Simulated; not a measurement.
# Sb (P2_1/m): further runs

One crystal, Sb, is run at these levels: PBEsol; tasks: relaxation of cell and atoms.

Program: an electronic-structure code. These are calculated values, not measurements. Logs are shortened: lines on timing, memory, paths and dates and some standing lists are left out, and cuts for length are marked.

**1. The structure**

It takes space group P2_1/m (No. 11, monoclinic). Conventional cell: a = 4.528 Å, b = 4.421 Å, c = 6.500 Å, α = 90.00°, β = 101.72°, γ = 90.00°. Around Sb (site symmetry m) lie 3 Sb at 2.92 to 2.98 Å. Sb (site symmetry m) has 3 Sb at 2.92 to 2.98 Å as nearest neighbours.

This isn't the form of Sb at room conditions, which is rhombohedral.

**2. Relaxation of cell and atoms, PBEsol, target pressure 20 GPa, at which the enthalpy is minimised**

Contents of input.yaml:

```yaml
crystal:
  lattice:
    - [4.5277, 0.0, 0.0]
    - [0.0, 4.4211, 0.0]
    - [-1.320519, 0.0, 6.364348]
  atoms:
    - { symbol: Sb, position: [0.33993, 0.25, 0.68367] }
    - { symbol: Sb, position: [0.936638, 0.75, 0.762758] }
    - { symbol: Sb, position: [0.063362, 0.25, 0.237242] }
    - { symbol: Sb, position: [0.66007, 0.75, 0.31633] }
hamiltonian:
  xc: pbesol
  pseudopotentials: { kind: paw }
kpoints:
  mp_grid: { grid: [6, 6, 4] }
scf:
  occupations: { method: fermi_dirac, width: 0.05 }
output:
  forces: true
  stress: true
  eigenvalues: true
relax:
  f_tol: 0.01
  max_steps: 40
  cell: { stress_tol: 0.05, p_target: 20.0 }
```

Potentials or basis: built-in PAW.

On the command line:

```sh
$ dft run input.yaml --threads 2 --pin off --max-ram 5632MiB --backend cpu --events-out ev --progress --plain --runs-dir out
```

Log:

```text
Warning: RAYON_NUM_THREADS=2 ignored (pool sized by the plan → 2); use --threads N
Engine: dft, x86_64-unknown-linux-gnu
Pseudopotentials: kind: paw
Pseudopotential: Sb, paw, valence charge 15, recommended cutoff 420 eV (normal), Sb.paw
Functional definition: PBEsol
  exchange = pbesol_x
  correlation = pbesol_c
Crystal: 4 atoms, lattice volume = 127.398 Å³
Basis set: ecut = 420 eV, 2489 PW (Γ), exchange–correlation on 64×60×90 points (8 copies of the dense FFT grid, shifted against one another)
Bands: 36, of which v1, the nominal top of the filled ones, is band 30 counted from 1 (29 counted from 0)
Symmetry: 4 space group operations
Space group: P21/m (ITA 11), of the structure as read, at distance tolerance 5.0e-5 Å
k-points: 56 of 144
Non-local potential: Sb, projectors of the file, l = 0: 2, l = 1: 2, l = 2: 2, l = 3: 2
PAW form: soft (Blöchl's): semilocal exchange-correlation on the pseudo side does not see the compensation charge
PAW frozen core: Sb, regenerated for the run's functional, and the local potential with it (the file was generated under x = pbe(κ = 0.804, μ = 0.2195149727645171), c = pbe(β = 0.06672455060314922))
PAW one-centre angular grid: Sb, 590 points (default); XC on 64 Gauss nodes
Initial density: superposition of atomic densities (neutral atoms: chi_scale 0, normalization atom), corrected by the library's trained network
Initial wavefunctions: pseudopotential atomic-orbital guess
Functional: x = pbesol(κ = 0.804, μ = 0.12345679012345678), c = pbesol(β = 0.046)
SCF iter   1: F=—  HF=-25631.837059 eV  |F-HF|=—  |Δ(HF+E_count)|=         —  Δρ=3.03e-3  dr2=1.51e-2  ethr=1.77e-3  ⟨swp⟩=7.6  Hψ=8576  notcnv=0
preconditioner: auto → Kerker (q_TF=auto, 2.407 Å⁻¹)  [metal: Δε(μ)=0.027 eV  Ē_g=7.518 eV  σ=0.050 eV  W_gap=0.13  n_scr=30 (ndim 8)  ℏωp=14.7 eV  f_vac=0.000  D(μ)=0.97/eV (n_scr^D=2)]
SCF iter   2: F=—  HF=-25631.830847 eV  |F-HF|=—  |Δ(HF+E_count)|=   6.21e-3  Δρ=1.77e-3  dr2=5.33e-3  ethr=2.52e-5  ⟨swp⟩=1.7  Hψ=2590  notcnv=0
SCF iter   3: F=—  HF=-25631.829751 eV  |F-HF|=—  |Δ(HF+E_count)|=   1.10e-3  Δρ=4.32e-4  dr2=1.87e-4  ethr=8.89e-6  ⟨swp⟩=2.1  Hψ=3660  notcnv=0
SCF iter   4: F=—  HF=-25631.829689 eV  |F-HF|=—  |Δ(HF+E_count)|=   6.21e-5  Δρ=1.84e-4  dr2=5.36e-5  ethr=3.11e-7  ⟨swp⟩=2.0  Hψ=3666  notcnv=0
SCF iter   5: F=—  HF=-25631.829676 eV  |F-HF|=—  |Δ(HF+E_count)|=   1.25e-5  Δρ=7.88e-5  dr2=1.22e-5  ethr=8.93e-8  ⟨swp⟩=2.9  Hψ=3872  notcnv=0
SCF iter   6: F=—  HF=-25631.829673 eV  |F-HF|=—  |Δ(HF+E_count)|=   3.11e-6  Δρ=1.94e-5  dr2=9.68e-7  ethr=2.04e-8  ⟨swp⟩=3.0  Hψ=3683  notcnv=0
SCF iter   7: F=—  HF=-25631.829673 eV  |F-HF|=—  |Δ(HF+E_count)|=   1.34e-7  Δρ=6.40e-6  dr2=1.36e-7  ethr=1.61e-9  ⟨swp⟩=3.0  Hψ=3174  notcnv=0
SCF iter   8: F=-25631.829673 eV  HF=-25631.829673 eV  |F-HF|=1.08e-8  |Δ(HF+E_count)|=   2.13e-8  Δρ=2.63e-6  dr2=1.60e-8  ethr=1.67e-10  ⟨swp⟩=7.2  Hψ=7096  notcnv=0
SCF 1 converged in 8 iterations: F = -25631.829673 eV  dr2 = 1.60e-8
relax step   1: F+E_penalty+E_count = -25631.82967292 eV  Δ(F+E_penalty+E_count) = +0.000e0 eV  max|allowed force component| = 1.274e-1 eV/Å  Δτ_max = 0.0000 Å  P = -2.356 GPa  Ω = 127.398 Å³  (8 SCF iters, dr2 threshold 1.00e-7 eV, accepted)
Crystal: 4 atoms, lattice volume = 110.087 Å³
Basis set: ecut = 420 eV, 2147 PW (Γ), exchange–correlation on 64×60×90 points (8 copies of the dense FFT grid, shifted against one another)
Initial density: handed on by an earlier stage of this run
Initial wavefunctions: those handed on with the density
iter 1 solved again at ethr=1.49e-5 eV; its pass at ethr=3.10e-3 eV (dr2=8.93e-3 eV) is discarded
SCF iter   1: F=—  HF=-25631.713630 eV  |F-HF|=—  |Δ(HF+E_count)|=         —  Δρ=3.07e-3  dr2=8.87e-3  ethr=1.49e-5  ⟨swp⟩=2.3  Hψ=12281  notcnv=0
preconditioner: auto → Resta (q_TF=auto, 2.466 Å⁻¹)  ε∞=4.7  [insulator: Δε(μ)=0.169 eV  Ē_g=8.204 eV  σ=0.050 eV  W_gap=0.69  n_scr=26 (ndim 8)  ℏωp=15.8 eV  f_vac=0.000  D(μ)=0.60/eV (n_scr^D=0)  ε∞_Penn≈4.7]
SCF iter   2: F=—  HF=-25631.713603 eV  |F-HF|=—  |Δ(HF+E_count)|=   2.62e-5  Δρ=1.75e-3  dr2=3.17e-3  ethr=1.48e-5  ⟨swp⟩=1.0  Hψ=2016  notcnv=0
SCF iter   3: F=—  HF=-25631.713648 eV  |F-HF|=—  |Δ(HF+E_count)|=   4.43e-5  Δρ=3.97e-4  dr2=2.31e-4  ethr=5.29e-6  ⟨swp⟩=1.2  Hψ=2028  notcnv=0
SCF iter   4: F=—  HF=-25631.713620 eV  |F-HF|=—  |Δ(HF+E_count)|=   2.76e-5  Δρ=9.76e-5  dr2=1.08e-5  ethr=3.84e-7  ⟨swp⟩=2.3  Hψ=3548  notcnv=0
[... 371 lines left out ...]
SCF iter   2: F=—  HF=-25630.774212 eV  |F-HF|=—  |Δ(HF+E_count)|=   3.21e-6  Δρ=1.89e-5  dr2=3.11e-7  ethr=7.14e-10  ⟨swp⟩=1.1  Hψ=2024  notcnv=0
SCF iter   3: F=-25630.774212 eV  HF=-25630.774212 eV  |F-HF|=4.44e-10  |Δ(HF+E_count)|=   7.87e-8  Δρ=1.84e-6  dr2=3.14e-9  ethr=3.50e-11  ⟨swp⟩=3.6  Hψ=8154  notcnv=0
SCF 36 converged in 3 iterations: F = -25630.774212 eV  dr2 = 3.14e-9
relax step  36: F+E_penalty+E_count = -25630.77421169 eV  Δ(F+E_penalty+E_count) = -6.032e-4 eV  max|allowed force component| = 2.360e-4 eV/Å  Δτ_max = 0.0004 Å  P = +20.006 GPa  Ω = 88.469 Å³  energy of the carried Pulay correction = -1.837e-6 eV  (3 SCF iters, dr2 threshold 2.10e-8 eV, accepted)
iter 1 solved again at ethr=1.52e-7 eV; its pass at ethr=3.10e-3 eV (dr2=9.10e-5 eV) is discarded
SCF iter   1: F=—  HF=-25630.774211 eV  |F-HF|=—  |Δ(HF+E_count)|=         —  Δρ=2.04e-6  dr2=3.03e-9  ethr=1.52e-7  ⟨swp⟩=3.0  Hψ=13445  notcnv=0
eigensolver tolerance schedule: the retry pair's looser diagonalisation over-reported the residual by 30024.86 of it (diagonalisation noise at an unbounded share of the residual, at the tolerance the schedule requests for it); recorded, not acted on — ethr = c·dr2/N_el stays at c = 1.0e-1
SCF iter   2: F=—  HF=-25630.774215 eV  |F-HF|=—  |Δ(HF+E_count)|=   3.45e-6  Δρ=1.48e-6  dr2=1.85e-9  ethr=5.05e-12  ⟨swp⟩=3.4  Hψ=4658  notcnv=0
SCF iter   3: F=—  HF=-25630.774215 eV  |F-HF|=—  |Δ(HF+E_count)|=  3.27e-11  Δρ=6.00e-7  dr2=4.86e-10  ethr=3.08e-12  ⟨swp⟩=2.1  Hψ=3413  notcnv=0
SCF iter   4: F=-25630.774215 eV  HF=-25630.774215 eV  |F-HF|=7.28e-12  |Δ(HF+E_count)|=  6.18e-11  Δρ=2.56e-7  dr2=3.38e-11  ethr=1.00e-12  ⟨swp⟩=4.6  Hψ=7649  notcnv=0
SCF 37 converged in 4 iterations: F = -25630.774215 eV  dr2 = 3.38e-11
relax step  37: F+E_penalty+E_count = -25630.77421474 eV  Δ(F+E_penalty+E_count) = -3.050e-6 eV  max|allowed force component| = 2.324e-4 eV/Å  Δτ_max = 0.0000 Å  P = +20.006 GPa  Ω = 88.469 Å³  stress off target by 1.33e-2 GPa  SCF on the basis re-selected at this cell (its energy is not comparable with the rows above)  (4 SCF iters)
basis re-selected at this cell: Δ(F+E_penalty+E_count) = -3.050e-6 eV, ΔP = -0.000 GPa vs the last step (what re-selecting the basis moved, of the pressure what is left beyond the Pulay correction that the steps carried, after the strain that the cell walked since its last selection, with what the two solves' SCF thresholds leave and, on support functions, any second-order correction that the steps lacked; it is no measure of the basis error at this ecutwfc). This SCF's stress stands 1.33e-2 GPa from its target on what of the cell is left free (relax.cell.stress_tol is 5.00e-2 GPa) and its largest allowed force component is 2.32e-4 eV/Å (relax.f_tol is 1.00e-2 eV/Å): within both
SCF converged after 4 iterations
Free energy (F): -25630.774215 eV
Harris-Foulkes:  -25630.774215 eV  (|F-HF|=7.28e-12)
Internal energy: -25630.765610 eV  (E = F + TS)
E sigma→0 (E₀):  -25630.769913 eV
Entropy (-TS):   -0.008604 eV (-2.151 meV/atom)
Fermi energy:    14.926321 eV
--- Per-component energies (eV) ---
  E_band       = -393.480027
  E_kinetic    = 846.061087
  E_local      = -5178.086257  (includes V_loc(G=0)·N_el)
  E_nonlocal   = 1458.771046
  E_hartree    = 2427.164235
  E_xc         = -558.632574
  E_vxc        = -397.867370  (∫ρ·V_xc dr)
  E_paw        = -17999.241197  (= ΣΔE_a)
  E_vpaw       = -1976.687388  (= ΣTr[D̂ρ^β])
  E_aug_tail   = -0.000007  (compensation charges beyond the density's cutoff)
  E_ewald      = -6628.129371
  E_core_change = 1.327428  (= ΣΔE_core)
  E_smearing   = -0.008604  (= −TS)
  E_closure    = 0.000000  (closes the sum)
  Σ components = -25630.774215   (vs F -25630.774215, Δ=0.00e0)
--- Forces (eV/Å), atoms counted from 1 ---
  atom   1  Sb     0.00023243     0.00000000    -0.00017956
  atom   2  Sb    -0.00009504     0.00000000     0.00005038
  atom   3  Sb     0.00009504    -0.00000000    -0.00005038
  atom   4  Sb    -0.00023243    -0.00000000     0.00017956
  max |Σ_I F_I| component: 2.71e-20 eV/Å
--- Stress (GPa, compression-positive) ---
       20.007353      -0.000000      -0.002923
       -0.000000      20.013349       0.000000
       -0.002923       0.000000      19.997256
  P = ⅓ Tr σ = 20.0060 GPa (200.060 kbar)
--- Band table (eV; the first three rows and the last of 56) ---
  k-point 0: bands = ["-14.5193", "-14.4762", "-14.4698", "-14.4492", "-14.4363", "-14.4301", "-14.4108", "-14.3383", "-14.3291", "-14.3255", "-14.3018", "-14.2961", "-14.2789", "-14.2659", "-14.2574", "-14.2459", "-14.2378", "-14.1694", "-14.1672", "-14.1345", "0.2106", "4.3240", "5.9977", "7.2656", "7.9818", "10.4701", "11.3116", "11.9852", "15.0440", "15.4395", "16.6622", "18.7399", "19.6798", "20.2670", "20.2792", "20.7288"]
  k-point 1: bands = ["-14.5118", "-14.4819", "-14.4640", "-14.4593", "-14.4301", "-14.4193", "-14.3868", "-14.3710", "-14.3437", "-14.3416", "-14.3078", "-14.2968", "-14.2715", "-14.2666", "-14.2396", "-14.2376", "-14.2182", "-14.1710", "-14.1656", "-14.1537", "0.5327", "3.0360", "6.2986", "8.3010", "8.5292", "9.5688", "10.5153", "14.1654", "14.3326", "16.5190", "16.8672", "17.9662", "18.3961", "19.5117", "20.5179", "21.1099"]
  k-point 2: bands = ["-14.5034", "-14.4852", "-14.4692", "-14.4607", "-14.4176", "-14.3897", "-14.3896", "-14.3775", "-14.3755", "-14.3566", "-14.3038", "-14.2977", "-14.2741", "-14.2596", "-14.2422", "-14.2183", "-14.2008", "-14.1784", "-14.1720", "-14.1647", "1.4166", "1.5812", "7.1040", "7.3228", "9.0871", "9.3619", "12.7764", "12.8926", "13.9820", "16.8244", "17.3046", "17.9852", "18.7324", "19.1765", "20.1121", "20.8646"]
  k-point 55: bands = ["-14.5192", "-14.5192", "-14.4638", "-14.4638", "-14.4109", "-14.4109", "-14.3844", "-14.3844", "-14.3318", "-14.3318", "-14.2673", "-14.2673", "-14.2453", "-14.2453", "-14.2233", "-14.2233", "-14.2024", "-14.2024", "-14.1459", "-14.1459", "4.9029", "4.9029", "6.3578", "6.3578", "8.5927", "8.5927", "8.9128", "8.9128", "13.8595", "13.8595", "16.5329", "16.5329", "18.3026", "18.3026", "19.6346", "19.6346"]
--- Relaxed structure (35 steps of the walk, 29 accepted, 2 SCFs on fresh bases) ---
  F+E_penalty+E_count = -25630.77421474 eV   max|allowed force component| = 2.324e-4 eV/Å   (the final SCF, on the basis selected at the relaxed cell)
  cell:  # Å, volume = 88.4690 Å³
    - [3.305939560677666, 3.1081284808556266e-17, -0.13997766268200973]
    - [3.034950819778437e-17, 4.884748859262239, 1.3536897136571217e-16]
    - [-1.1609476246795136, 1.858040170902259e-16, 5.527561097868519]
  atoms:
    - { symbol: Sb, position: [0.37706453761965436, 0.24999999999999997, 0.7233497583958706] }
    - { symbol: Sb, position: [0.9010089391587953, 0.7499999999999999, 0.7880720054461494] }
    - { symbol: Sb, position: [0.09899106084120426, 0.24999999999999994, 0.21192799455385017] }
    - { symbol: Sb, position: [0.6229354623803455, 0.7499999999999999, 0.2766502416041296] }
```

Wall time 3.6 min (2 threads of Intel Xeon Platinum 8259CL at 2.50GHz (Skylake/Cascade Lake), shared host); peak memory 0.57 GiB.

What came out:

```
Free energy                                            : -25630.7742 eV
Relaxed volume                                         : 22.12 Å³/atom
Relaxed cell                                           : a = 3.309 Å, b = 4.885 Å, c = 5.648 Å, α = 90.00°, β = 104.29°, γ = 90.00°
Space group after relaxing (to 0.05 Å)                 : P2_1/m (No. 11)
Energy change on relaxing (the enthalpy is what falls) : +263.9 meV/atom
Ionic steps                                            : 31
Pressure after relaxing                                : 20.0 GPa
Band gap on the k mesh                                 : none (metal or under the smearing width)
```

Step by step:
```
step  energy change (eV)  largest force (eV/Å)  volume (Å³)
   1              0.0000                0.1446       127.40
   2              0.1160                0.7738       110.09
   3              0.6609                0.8177        97.40
   4              1.2172                0.4676        90.13
   5              1.3508                0.4428        87.79
   6              1.1669                0.0462        88.40
   7              1.1029                0.1315        88.69
   8              1.0195                0.1811        89.21
   9              0.9494                0.0784        89.58
  10              1.0262                0.0784        88.95
  11              1.0057                0.0905        89.06
  12              1.0287                0.0172        88.86
  13              1.0084                0.0224        89.02
  14              1.0030                0.0077        89.06
  15              1.0099                0.0188        88.99
  16              1.0569                0.0946        88.53
  17              1.0307                0.0289        88.70
  18              1.0279                0.0116        88.72
  19              1.0339                0.0049        88.67
  20              1.0435                0.0084        88.59
  21              1.0703                0.0415        88.36
  22              1.0674                0.0342        88.38
  23              1.0690                0.0151        88.35
  24              1.0715                0.0283        88.33
  25              1.0536                0.0150        88.46
  26              1.0559                0.0109        88.44
  27              1.0507                0.0056        88.48
  28              1.0526                0.0010        88.46
  29              1.0561                0.0013        88.46
  30              1.0555                0.0003        88.47
  31              1.0555                0.0003        88.47
```

Final structure:
```
Sb
1.0
     3.30594    0.00000   -0.13998
     0.00000    4.88475    0.00000
    -1.16095    0.00000    5.52756
Sb
4
Direct
  0.37706 0.25000 0.72335
  0.90101 0.75000 0.78807
  0.09899 0.25000 0.21193
  0.62294 0.75000 0.27665
```

Caveat: the volume moved by over 15 %; the plane-wave basis is chosen anew once the cell has moved, so the energies of steps on either side of that aren't comparable; the PAW data sets come from PBE, with cores solved anew for the run's functional, which leaves a small shift of forces and pressure. Spin-orbit coupling is left out, which matters for the levels of Sb.

**3. Relaxation of cell and atoms, PBEsol, target pressure 30 GPa, at which the enthalpy is minimised**

Changes to input.yaml since step 2:

```diff
@@ -24,2 +24,2 @@
   max_steps: 40
-  cell: { stress_tol: 0.05, p_target: 20.0 }
+  cell: { stress_tol: 0.05, p_target: 30.0 }
```

Potentials or basis: built-in PAW.

On the command line:

```sh
$ dft run input.yaml --threads 2 --pin off --max-ram 5632MiB --backend cpu --events-out ev --progress --plain --runs-dir out
```

Wall time 2.8 min (2 threads of Intel Xeon Platinum 8259CL at 2.50GHz (Skylake/Cascade Lake), shared host); peak memory 0.58 GiB.

The run converged. Its results:

| Item | Value |
| --- | --- |
| Free energy | -25629.9973 eV |
| Relaxed volume | 20.30 Å³/atom |
| Relaxed cell | a = 3.034 Å, b = 4.937 Å, c = 5.471 Å, α = 90.00°, β = 97.68°, γ = 90.00° |
| Space group after relaxing (to 0.05 Å) | C2/m (No. 12) |
| Energy change on relaxing (the enthalpy is what falls) | +458.1 meV/atom |
| Ionic steps | 26 |
| Pressure after relaxing | 30.0 GPa |
| Band gap on the k mesh | none (metal or under the smearing width) |

The path:
```
step  energy change (eV)  largest force (eV/Å)  volume (Å³)
   1              0.0000                0.1446       127.40
   2              0.1354                0.8384       109.94
   3              0.8667                1.1214        96.10
   4              1.8095                0.8251        86.76
   5              1.8380                0.4167        85.50
   6              2.0037                0.3814        83.65
   7              1.8464                0.1471        83.89
   8              1.9383                0.0325        83.02
   9              1.8771                0.0415        83.19
  10              1.8969                0.0867        83.04
  11              1.8343                0.0971        83.35
  12              1.8772                0.0867        83.04
  13              1.9365                0.2458        82.28
  14              1.9556                0.2386        81.11
  15              1.9900                0.3063        80.76
  16              1.8103                0.2791        81.57
  17              1.8615                0.0922        81.17
  18              1.8379                0.0639        81.24
  19              1.8901                0.0362        80.91
  20              1.7841                0.0455        81.47
  21              1.8286                0.0011        81.22
  22              1.8416                0.0068        81.15
  23              1.8293                0.0012        81.21
  24              1.8324                0.0011        81.21
  25              1.8324                0.0004        81.21
  26              1.8323                0.0004        81.21
```

Final structure:
```cif
data_structure
_symmetry_space_group_name_H-M 'P 1'
_symmetry_Int_Tables_number 1
_cell_length_a 3.0340
_cell_length_b 4.9369
_cell_length_c 5.4708
_cell_angle_alpha 90.000
_cell_angle_beta 97.676
_cell_angle_gamma 90.000
_cell_volume 81.21
loop_
_atom_site_label
_atom_site_type_symbol
_atom_site_fract_x
_atom_site_fract_y
_atom_site_fract_z
_atom_site_occupancy
Sb1 Sb 0.37501 0.25000 0.62499 1
Sb2 Sb 0.12500 0.75000 0.87501 1
Sb3 Sb 0.87500 0.25000 0.12499 1
Sb4 Sb 0.62499 0.75000 0.37501 1
```

Levels at points of the mesh, in eV from the Fermi level:
```tsv
k point	band 26	band 27	band 28	band 29	band 30	band 31	band 32	band 33	band 34	band 35
(0.00, 0.00, 0.00)	-4.03	-4.03	-2.03	-2.03	2.52	2.52	2.93	5.61	7.60	7.94
(0.00, 0.00, -0.50)	-6.16	-2.70	-2.70	2.42	2.42	2.70	2.70	4.12	4.12	4.93
(0.00, -0.50, 0.00)	-7.38	-0.36	-0.36	1.88	1.88	4.16	4.16	4.85	4.85	6.83
(0.00, -0.50, -0.50)	-1.51	-1.51	-1.51	1.07	1.07	1.07	1.07	3.92	3.92	3.92
(-0.50, 0.00, 0.00)	-4.35	-3.90	-3.90	-3.43	-3.43	-0.50	-0.50	1.09	1.09	1.66
(-0.50, 0.00, -0.50)	-4.15	-4.15	-3.18	-3.08	-2.33	-2.33	-1.63	2.11	2.96	3.24
(-0.50, -0.50, 0.00)	-4.83	-4.83	-4.83	-2.06	-2.06	-2.06	-2.06	3.80	3.80	3.80
(-0.50, -0.50, -0.50)	-7.50	-6.04	-6.04	0.11	0.11	2.17	2.17	2.37	2.37	4.28
```

Caveat: the volume moved by over 15 %; the plane-wave basis is chosen anew once the cell has moved, so the energies of steps on either side of that aren't comparable; the PAW data sets come from PBE, with cores solved anew for the run's functional, which leaves a small shift of forces and pressure.
